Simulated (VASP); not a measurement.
# CeO (Fm-3m) in VASP: a series of runs

The runs below take CeO through single point, with PBE.

Everything below comes from runs of VASP 6.6.1. Logs are shortened: lines on timing, memory, paths and dates and some standing lists are left out, and cuts for length are marked.

## 1. The crystal as given

The structure is cubic, space group Fm-3m (No. 225). Conventional cell: a = 4.966 Å, b = 4.966 Å, c = 4.966 Å, α = 90.00°, β = 90.00°, γ = 90.00°. Ce (site symmetry m-3m) is surrounded by 6 O at 2.48 Å. O (site symmetry m-3m) has 6 Ce at 2.48 Å as nearest neighbours.

The cell comes from a database or a generator and needn't be the stable form of this composition.

## 2. Single point, PBE, collinear spin, ferromagnetic start

INCAR reads:

```
PREC = Accurate
ENCUT = 550
EDIFF = 1E-6
ISMEAR = 0
SIGMA = 0.05
LREAL = False
LASPH = True
NELM = 100
ALGO = Normal
ISIF = 2
LWAVE = False
LCHARG = False
ISPIN = 2
MAGMOM = 1 0
LORBIT = 11
LMAXMIX = 6
GGA = PE
ADDGRID = False
```

KPOINTS reads:

```
Automatic mesh
0
Gamma
  3 3 3
```

POSCAR reads:

```
CeO
1.0
    0.0000000000      2.4831414422      2.4831414422
    2.4831414422      0.0000000000      2.4831414422
    2.4831414422      2.4831414422      0.0000000000
Ce O
1 1
Direct
    0.0000000000      0.0000000000      0.0000000000
    0.5000000000      0.5000000000      0.5000000000
```

Potentials or basis: VASP PAW PBE potentials, release 64 (Ce, O_s).

Started as:

```bash
$ cat potpaw_PBE.64/Ce/POTCAR potpaw_PBE.64/O_s/POTCAR > POTCAR
$ mpirun -np 1 vasp_std > vasp.out
```

OUTCAR:

```text
PREC = Accurate
   ENCUT = 550
   EDIFF = 1E-6
   ISMEAR = 0
   LREAL = False
   LASPH = True
   NELM = 100
   ISIF = 2
   ISPIN = 2
   LORBIT = 11
   GGA = PE

 Found      4 irreducible k-points:

 Following reciprocal coordinates:
            Coordinates               Weight
  0.000000  0.000000  0.000000      1.000000
  0.333333  0.000000  0.000000      8.000000
  0.333333  0.333333  0.000000      6.000000
 -0.333333  0.333333  0.000000     12.000000
   k-points           NKPTS =      4   k-points in BZ     NKDIM =      4   number of bands    NBANDS=     14
   number of dos      NEDOS =    301   number of ions     NIONS =      2
   total plane-waves  NPLWV =  21952
   dimension x,y,z NGX =    28 NGY =   28 NGZ =   28
   dimension x,y,z NGXF=    56 NGYF=   56 NGZF=   56
   ions per type =               1   1
   NGX,Y,Z   is equivalent  to a cutoff of  13.26, 13.26, 13.26 a.u.
   NGXF,Y,Z  is equivalent  to a cutoff of  26.51, 26.51, 26.51 a.u.
 SYSTEM =  unknown system
   PREC   = accura    normal or accurate (medium, high low for compatibility)
   ISTART =      0    job   : 0-new  1-cont  2-samecut
   ICHARG =      2    charge: 1-file 2-atom 10-const
   ISPIN  =      2    spin polarized calculation?
   LNONCOLLINEAR =      F non collinear calculations
   LSORBIT =      F    spin-orbit coupling
   LASPH  =      T    aspherical Exc in radial PAW
   ENCUT  =  550.0 eV  40.42 Ry    6.36 a.u.   6.72  6.72  6.72*2*pi/ulx,y,z
   NELM   =    100;   NELMIN=  2; NELMDL= -5     # of ELM steps
   EDIFF  = 0.1E-05   stopping-criterion for ELM
   LREAL  =      F    real-space projection
   EDIFFG = 0.1E-04   stopping-criterion for IOM
   NSW    =      0    number of steps for IOM
   IBRION =     -1    ionic relax: 0-MD 1-quasi-New 2-CG
   NFREE  =      0    steps in history (QN), initial steepest desc. (CG)
   ISIF   =      2    stress and relaxation
   ISYM   =      2    0-nonsym 1-usesym 2-fastsym
   POTIM  = 0.5000    time-step for ionic-motion
   TEBEG  =    0.0;   TEEND  =   0.0 temperature during run
   PSTRESS=    0.0 pullay stress
   NELECT =      18.0000    total number of electrons
   NUPDOWN=      -1.0000    fix difference up-down
   EMIN   =  10.00;   EMAX   =-10.00  energy-range for DOS
   EFERMI =   0.00;   METHOD = LEGACY
   ISMEAR =     0;   SIGMA  =   0.05  broadening in eV -4-tet -1-fermi 0-gaus
   EFERMI_NEDOS =   21; number of points for ismear=-14 and -15
   IALGO  =     38    algorithm
   IMIX   =      4    mixing-type and parameters
     AMIX     =   0.40;   BMIX     =  1.00
     AMIX_MAG =   1.60;   BMIX_MAG =  1.00
  volume/ion in A,a.u.               =      15.31       103.32
  Fermi-wavevector in a.u.,A,eV,Ry     =   1.371369  2.591511 25.587823  1.880652
  Thomas-Fermi vector in A             =   2.497072
   LORBIT       =     11    0 simple, 1 ext, 2 COOP (PROOUT), +10 PAW based schemes
   GGA     = PE    functional components
   LHFCALC =     F    Hartree Fock is set to
   AEXX    =    0.0000 exact exchange contribution
[... 35 lines left out ...]
      2      -9.0254      1.00000
      3      -6.3932      1.00000
      4      -6.3932      1.00000
      5      -6.3932      1.00000
      6       5.6075      1.00000
      7       5.6075      1.00000
      8       5.6075      1.00000
      9      10.2590      1.00000
     10      11.3322      0.00000
     11      11.3322      0.00000
     12      11.3322      0.00000
     13      11.3675      0.00000
     14      11.3679      0.00000
[... 36 lines left out ...]
  band No.  band energies     occupation
      1     -24.1034      1.00000
      2     -10.4851      1.00000
      3      -7.9444      1.00000
      4      -6.8493      1.00000
      5      -6.1355      1.00000
      6       4.6585      1.00000
      7       4.8811      1.00000
      8       6.1747      1.00000
      9      10.1474      1.00000
     10      10.6410      0.00000
     11      10.7885      0.00000
     12      10.9953      0.00000
     13      11.0866      0.00000
     14      11.2122      0.00000
 Fermi energy:        10.4420588466

 spin component 2

 k-point     1 :       0.0000    0.0000    0.0000
  band No.  band energies     occupation
      1     -24.6014      1.00000
      2      -9.0254      1.00000
      3      -6.3934      1.00000
      4      -6.3934      1.00000
      5      -6.3934      1.00000
      6       5.6075      1.00000
      7       5.6075      1.00000
      8       5.6075      1.00000
      9      10.2588      1.00000
     10      11.3321      0.00000
     11      11.3321      0.00000
     12      11.3321      0.00000
     13      11.3675      0.00000
     14      11.3680      0.00000
[... 37 lines left out ...]
      1     -24.1036      1.00000
      2     -10.4852      1.00000
      3      -7.9445      1.00000
      4      -6.8494      1.00000
      5      -6.1356      1.00000
      6       4.6585      1.00000
      7       4.8811      1.00000
      8       6.1746      1.00000
      9      10.1473      1.00000
     10      10.6410      0.00000
     11      10.7885      0.00000
     12      10.9953      0.00000
     13      11.0866      0.00000
     14      11.2121      0.00000

------------------------ aborting loop because EDIFF is reached ----------------------------------------

  FORCE on cell =-STRESS in cart. coord.  units (eV):
  Direction    XX          YY          ZZ          XY          YZ          ZX
  --------------------------------------------------------------------------------------
  -------------------------------------------------------------------------------------
  Total        0.6291344      0.6291344      0.6291344      0.0000000      0.0000000      0.0000000
  in kB       32.9169564     32.9169564     32.9169564      0.0000000      0.0000000      0.0000000
  external PRESSURE =      32.9169564 kB  Pullay stress =       0.0000000 kB

 VOLUME and BASIS-vectors are now :
 -----------------------------------------------------------------------------
  energy-cutoff  :      550.00
  volume of cell :       30.62
      direct lattice vectors                 reciprocal lattice vectors
     0.000000000  2.483141442  2.483141442    -0.201357841  0.201357841  0.201357841
     2.483141442  0.000000000  2.483141442     0.201357841 -0.201357841  0.201357841
     2.483141442  2.483141442  0.000000000     0.201357841  0.201357841 -0.201357841

 POSITION                                       TOTAL-FORCE (eV/Angst)
 -----------------------------------------------------------------------------------
      0.00000      0.00000      0.00000         0.000000     -0.000000     -0.000000
      2.48314      2.48314      2.48314        -0.000000      0.000000      0.000000
 -----------------------------------------------------------------------------------
    total drift:                                0.000000      0.000000      0.000000

  FREE ENERGIE OF THE ION-ELECTRON SYSTEM (eV)
  ---------------------------------------------------
  free  energy   TOTEN  =       -16.5472970022 eV

  energy  without entropy=      -16.5472969990  energy(sigma->0) =      -16.54729700

 total charge

# of ion       s       p       d       f       tot
--------------------------------------------------
    1        2.023   5.724   0.943   1.149   9.840
    2        1.785   4.135   0.000   0.000   5.920
--------------------------------------------------
tot          3.808   9.860   0.943   1.149  15.760

 magnetization (x)

# of ion       s       p       d       f       tot
--------------------------------------------------
    1       -0.000  -0.000  -0.000   0.000  -0.000
    2        0.000   0.000   0.000   0.000   0.000
--------------------------------------------------
tot         -0.000  -0.000  -0.000   0.000  -0.000
```

Run time: 7 s. Hardware: 1 thread of Intel Xeon 6975P-C (Granite Rapids), shared host; peak memory 0.18 GiB.

The run converged, but some of its settings lie outside the range that counts as converged, so its numbers aren't taken as properties of the crystal.

What came out:

```yaml
Free_energy: -16.5473 eV
Pressure: 3.3 GPa
Band_gap_on_the_k_mesh: 0.38 eV, indirect (least direct gap 0.49 eV)
Net_moment: 0.00 μB per cell
Valence_electrons_inside_the_program's_atomic_spheres: Ce 9.84; O 5.92
```

Caveat: the k mesh is coarse (spacing up to 0.73 Å⁻¹), so the values aren't converged; the magnetic or orbital state may not be the lowest; spin-orbit coupling is left out, which moves the levels of the heavy elements; an odd mesh through Γ misses points on the zone boundary, where band edges often lie; without U or exact exchange the f levels are misplaced, which can close gaps and shift moments and volumes.

## 3. Single point, PBE, collinear spin, ferromagnetic start

Changes to INCAR since step 2:

```diff
@@ -1,3 +1,3 @@
 PREC = Accurate
-ENCUT = 550
+ENCUT = 250
 EDIFF = 1E-6
```

KPOINTS reads:

```
Automatic mesh
0
Gamma
  5 5 5
```

POSCAR is that of step 2.

Potentials or basis: VASP PAW PBE potentials, release 64 (Ce, O_s).

Started as:

```bash
$ cat potpaw_PBE.64/Ce/POTCAR potpaw_PBE.64/O_s/POTCAR > POTCAR
$ mpirun -np 1 vasp_std > vasp.out
```

It took 5.9 s on 1 thread of Intel Xeon 6975P-C (Granite Rapids), shared host; peak memory 0.12 GiB.

The run converged, but a check on its numbers failed (symmetry, net force, bounds or a known fault of this set-up), so they aren't taken as properties of the crystal.

Caveat: the k mesh is coarse (spacing up to 0.44 Å⁻¹), so the values aren't converged; the cutoff lies under the usual one of these potentials, so the numbers hold a large basis-set error; the magnetic or orbital state may not be the lowest; spin-orbit coupling is left out, which moves the levels of the heavy elements; without U or exact exchange the f levels are misplaced, which can close gaps and shift moments and volumes.

## 4. Single point, PBE, collinear spin, ferromagnetic start

Changes to INCAR since step 3:

```diff
@@ -1,3 +1,3 @@
 PREC = Accurate
-ENCUT = 250
+ENCUT = 700
 EDIFF = 1E-6
```

KPOINTS reads:

```
Automatic mesh
0
Gamma
  3 3 3
```

POSCAR is that of step 3.

Potentials or basis: VASP PAW PBE potentials, release 64 (Ce, O_s).

Started as:

```bash
$ cat potpaw_PBE.64/Ce/POTCAR potpaw_PBE.64/O_s/POTCAR > POTCAR
$ mpirun -np 1 vasp_std > vasp.out
```

OUTCAR:

```text
PREC = Accurate
   ENCUT = 700
   EDIFF = 1E-6
   ISMEAR = 0
   LREAL = False
   LASPH = True
   NELM = 100
   ISIF = 2
   ISPIN = 2
   LORBIT = 11
   GGA = PE

 Found      4 irreducible k-points:

 Following reciprocal coordinates:
            Coordinates               Weight
  0.000000  0.000000  0.000000      1.000000
  0.333333  0.000000  0.000000      8.000000
  0.333333  0.333333  0.000000      6.000000
 -0.333333  0.333333  0.000000     12.000000
   k-points           NKPTS =      4   k-points in BZ     NKDIM =      4   number of bands    NBANDS=     14
   number of dos      NEDOS =    301   number of ions     NIONS =      2
   total plane-waves  NPLWV =  27000
   dimension x,y,z NGX =    30 NGY =   30 NGZ =   30
   dimension x,y,z NGXF=    60 NGYF=   60 NGZF=   60
   ions per type =               1   1
   NGX,Y,Z   is equivalent  to a cutoff of  14.20, 14.20, 14.20 a.u.
   NGXF,Y,Z  is equivalent  to a cutoff of  28.40, 28.40, 28.40 a.u.
[... 203 lines left out ...]
      9      10.1472      1.00000
     10      10.6408      0.00000
     11      10.7883      0.00000
     12      10.9951      0.00000
     13      11.0863      0.00000
     14      11.2118      0.00000

------------------------ aborting loop because EDIFF is reached ----------------------------------------

  FORCE on cell =-STRESS in cart. coord.  units (eV):
  Direction    XX          YY          ZZ          XY          YZ          ZX
  --------------------------------------------------------------------------------------
  -------------------------------------------------------------------------------------
  Total        0.6429247      0.6429247      0.6429247     -0.0000000      0.0000000      0.0000000
  in kB       33.6384795     33.6384795     33.6384795     -0.0000000      0.0000000      0.0000000
  external PRESSURE =      33.6384795 kB  Pullay stress =       0.0000000 kB

 VOLUME and BASIS-vectors are now :
 -----------------------------------------------------------------------------
  energy-cutoff  :      700.00
  volume of cell :       30.62
      direct lattice vectors                 reciprocal lattice vectors
     0.000000000  2.483141442  2.483141442    -0.201357841  0.201357841  0.201357841
     2.483141442  0.000000000  2.483141442     0.201357841 -0.201357841  0.201357841
     2.483141442  2.483141442  0.000000000     0.201357841  0.201357841 -0.201357841

 POSITION                                       TOTAL-FORCE (eV/Angst)
 -----------------------------------------------------------------------------------
      0.00000      0.00000      0.00000        -0.000000     -0.000000     -0.000000
      2.48314      2.48314      2.48314         0.000000      0.000000      0.000000
 -----------------------------------------------------------------------------------
    total drift:                                0.000000      0.000000      0.000000

  FREE ENERGIE OF THE ION-ELECTRON SYSTEM (eV)
  ---------------------------------------------------
  free  energy   TOTEN  =       -16.5479840282 eV

  energy  without entropy=      -16.5479840250  energy(sigma->0) =      -16.54798403

 total charge

# of ion       s       p       d       f       tot
--------------------------------------------------
    1        2.024   5.724   0.943   1.149   9.841
    2        1.784   4.136   0.000   0.000   5.920
--------------------------------------------------
tot          3.809   9.860   0.943   1.149  15.761

 magnetization (x)

# of ion       s       p       d       f       tot
--------------------------------------------------
    1       -0.000  -0.000   0.000  -0.000  -0.000
    2        0.000   0.000   0.000   0.000   0.000
--------------------------------------------------
tot         -0.000   0.000   0.000  -0.000  -0.000
```

OSZICAR:

```text
N       E                     dE             d eps       ncg     rms          rms(c)
DAV:   1     0.159827777562E+03    0.15983E+03   -0.92692E+03   232   0.203E+03
DAV:   2     0.921139376619E+01   -0.15062E+03   -0.13919E+03   300   0.282E+02
DAV:   3    -0.165260759050E+02   -0.25737E+02   -0.24926E+02   276   0.110E+02
DAV:   4    -0.182504400426E+02   -0.17244E+01   -0.16302E+01   400   0.210E+01
DAV:   5    -0.183201791398E+02   -0.69739E-01   -0.69529E-01   332   0.474E+00    0.203E+01
DAV:   6    -0.177343803110E+02    0.58580E+00   -0.41977E+01   330   0.458E+01    0.207E+01
DAV:   7    -0.165511126079E+02    0.11833E+01   -0.11364E+01   354   0.318E+01    0.131E+01
DAV:   8    -0.165495734502E+02    0.15392E-02   -0.43745E-01   280   0.603E+00    0.204E+00
DAV:   9    -0.165476652896E+02    0.19082E-02   -0.81678E-02   388   0.206E+00    0.658E-01
DAV:  10    -0.165480650414E+02   -0.39975E-03   -0.34075E-03   344   0.372E-01    0.420E-01
DAV:  11    -0.165479907883E+02    0.74253E-04   -0.26257E-04   410   0.128E-01    0.127E-01
DAV:  12    -0.165479841014E+02    0.66868E-05   -0.70422E-05   348   0.666E-02    0.341E-02
DAV:  13    -0.165479840282E+02    0.73205E-07   -0.68710E-06   338   0.223E-02
   1 F= -.16547984E+02 E0= -.16547984E+02  d E =-.322592E-08  mag=     0.0004
```

Run time: 8.1 s. Hardware: 1 thread of Intel Xeon 6975P-C (Granite Rapids), shared host; peak memory 0.2 GiB.

The run converged, but some of its settings lie outside the range that counts as converged, so its numbers aren't taken as properties of the crystal.

Results:

```yaml
Free_energy: -16.5480 eV
Pressure: 3.4 GPa
Band_gap_on_the_k_mesh: 0.38 eV, indirect (least direct gap 0.49 eV)
Net_moment: 0.00 μB per cell
Valence_electrons_inside_the_program's_atomic_spheres: Ce 9.84; O 5.92
```

Caveat: the k mesh is coarse (spacing up to 0.73 Å⁻¹), so the values aren't converged; the magnetic or orbital state may not be the lowest; spin-orbit coupling is left out, which moves the levels of the heavy elements; an odd mesh through Γ misses points on the zone boundary, where band edges often lie; without U or exact exchange the f levels are misplaced, which can close gaps and shift moments and volumes.

## 5. Single point, PBE, collinear spin, ferromagnetic start

Changes to INCAR since step 4:

```diff
@@ -1,3 +1,3 @@
 PREC = Accurate
-ENCUT = 700
+ENCUT = 300
 EDIFF = 1E-6
```

KPOINTS reads:

```
Automatic mesh
0
Gamma
  5 5 5
```

POSCAR is that of step 4.

Started as:

```bash
$ cat potpaw_PBE.64/Ce/POTCAR potpaw_PBE.64/O_s/POTCAR > POTCAR
$ mpirun -np 1 vasp_std > vasp.out
```

Run time: 6.4 s. Hardware: 1 thread of Intel Xeon 6975P-C (Granite Rapids), shared host; peak memory 0.13 GiB.

These settings aren't checked as converged: the numbers below hold their error.

What came out:

```
Free energy                                           : -16.6480 eV
Band gap on the k mesh                                : none (metal or under the smearing width)
Net moment                                            : 0.51 μB per cell
Site moments                                          : Ce +0.46; O -0.01 μB
Valence electrons inside the program's atomic spheres : Ce 9.81; O 5.90
```

Caveat: the k mesh is coarse (spacing up to 0.44 Å⁻¹), so the values aren't converged; the cutoff is under 1.25 times the usual one of these potentials, so pressure, stress and relaxed cells hold a basis-set (Pulay) error; the magnetic or orbital state may not be the lowest; spin-orbit coupling is left out, which moves the levels of the heavy elements; without U or exact exchange the f levels are misplaced, which can close gaps and shift moments and volumes.
